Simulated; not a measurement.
The computed numbers are results of PBE, scalar-relativistic (collinear spin) in a plane-wave PAW code at 420 eV, Γ-centred 14×14×8 mesh, 0.05 eV Gaussian smearing. The datasets are the program's generated set soft_2.

A compound X2O has these computed properties.

```json
{
  "Space group": "P-3m1 (No. 164)",
  "Conventional cell": "a = 2.980 Å, b = 2.980 Å, c = 4.803 Å, α = 90.00°, β = 90.00°, γ = 120.00°",
  "Volume": "12.31 Å³/atom",
  "Band gap": "zero (metallic)",
  "Density of states at the Fermi level": "0.34 states/(eV·atom)",
  "Magnetic state": "non-magnetic",
  "Site spin moments": "none",
  "Bader charges": "X 0.72; O -1.43 e",
  "Formation energy from the elements (0 K, uncorrected)": "-1.80 eV/atom",
  "Bulk modulus (Birch–Murnaghan)": "182 GPa",
  "Pressure derivative B0′": "4.2"
}
```

Sites: X on 2d, O on 1a.

Which element is X?
A. Ti
B. V
C. Sc
D. Ca

A. X is Ti, so the compound is Ti2O.

The chain of runs began from a cell as deposited in COD, expanded in volume. The relaxed cell is 6 % larger in volume than the cell of this structure in the Crystallography Open Database (11.60 Å³/atom, 2004). A miss this large may not be the functional's alone: the entry can be off stoichiometry, of another temperature or inexact.

Time and hardware: 5 of the runs behind this (inputs of 3 atoms) took 25 to 38 s of wall time each (median 27 s), on 2 threads of Arm Neoverse V2. Launch command: `dft run input.yaml --threads 2 --pin off --max-ram 2662MiB --backend cpu --events-out ev --progress --plain --runs-dir out`. The hosts were shared with other jobs. The program was a development build.
